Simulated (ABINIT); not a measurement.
Runs of ABINIT 10.8.3 (patched build) on LiO. The structure is cubic, space group Pm-3m (No. 221). Conventional cell: a = 2.538 Å, b = 2.538 Å, c = 2.538 Å, α = 90.00°, β = 90.00°, γ = 90.00°. O (site symmetry m-3m) has 8 Li at 2.20 Å as nearest neighbours. Around Li (site symmetry m-3m) lie 8 O at 2.20 Å. The cell comes from a database or a generator and needn't be the stable form of this composition.

```csv
level,gap on the mesh (eV),pressure (GPa)
LDA,none,-13.1
TB-mBJ,none,-
PBEsol,none,-8.4
SCAN,none,-8.7
r2SCAN,none,(a)
AM05,none,-7.1
BLYP,none,(b)
```

Alike in all rows: task band structure; potentials or basis JTH PAW PBE v2.0; no spin polarisation; cell as given; k mesh 10 × 10 × 10; cutoff (eV) 762; smearing fermi-dirac 0.05 eV.

Task: Estimate the missing entries.

Result: (a) -8.0; (b) -2.6.

Caveats: the PAW data sets were made with another functional, which shifts forces and pressure a little; an odd number of electrons without spin polarisation forces a metal; a magnetic or distorted state may lie lower; the constant c of TB-mBJ comes from the pseudo density here, which moves gaps by up to 0.3 eV between sets of potentials (some runs).

A gap of «none» marks a metal or a gap under the smearing width.

Timing: 7 timed runs behind this (inputs of 2 atoms) took 8.4 to 74 s of wall time each (median 12 s), on one thread of Intel Xeon 6975P-C (Granite Rapids). For example: LDA band structure, 8.4 s; PBEsol band structure, 11 s; SCAN band structure, 29 s; TB-mBJ band structure, 74 s. Each time covers all that its run computed. The hosts were shared, so the times are rough.
